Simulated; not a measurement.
Crystal: SrCo2P2.

```
Sr Co P
1.0
    -1.89700    1.89700    5.80500
     1.89700   -1.89700    5.80500
     1.89700    1.89700   -5.80500
Sr Co P
1 2 2
Direct
  0.00000 0.00000 0.00000
  0.25000 0.75000 0.50000
  0.75000 0.25000 0.50000
  0.64750 0.64750 0.00000
  0.35250 0.35250 0.00000
```

Base run:

```yaml
Program: an electronic-structure code
Functional: PBEsol
Potentials_or_basis: built-in PAW
Cutoff: "420 eV (not typed: the program's choice for these potentials)"
k_mesh: 8 × 8 × 8
Occupations: fermi-dirac, width 0.05 eV
Spin: collinear spin, ferromagnetic start
Starting_moments: "[0.0, 1.5, 1.5, 0.0, 0.0] μB"
Fixed_moment: 3 μB
```

Its results: pressure -3.6 GPa; site moments Sr +0.08; Co +1.16; P +0.07 μB; largest force 0.485 eV/Å.

The run is repeated on the same cell with these changes: fixed moment from 3 μB to 1 μB; moments at the start from [0.0, 1.5, 1.5, 0.0, 0.0] to [0.0, 0.5, 0.5, 0.0, 0.0]. What comes out?

Pressure -6.8 GPa; site moments Sr +0.02; Co +0.44; P +0.01 μB; largest force 0.903 eV/Å.

Caveats: the total moment is fixed, so each spin has its own Fermi level; the PAW data sets come from PBE, with cores solved anew for the run's functional, which leaves a small shift of forces and pressure; the thresholds are loose for stress.

Time and hardware: of two timed runs behind this (PBEsol single point; inputs of 5 atoms), the shorter needed 27 s of wall time and the longer 30 s, on one thread of Intel Xeon at 2.3 GHz. Launch command: `dft run input.yaml --threads 1 --pin off --max-ram 3584MiB --backend cpu --events-out ev --progress --plain --runs-dir out`. The hosts were shared with other jobs. The program was a development build.
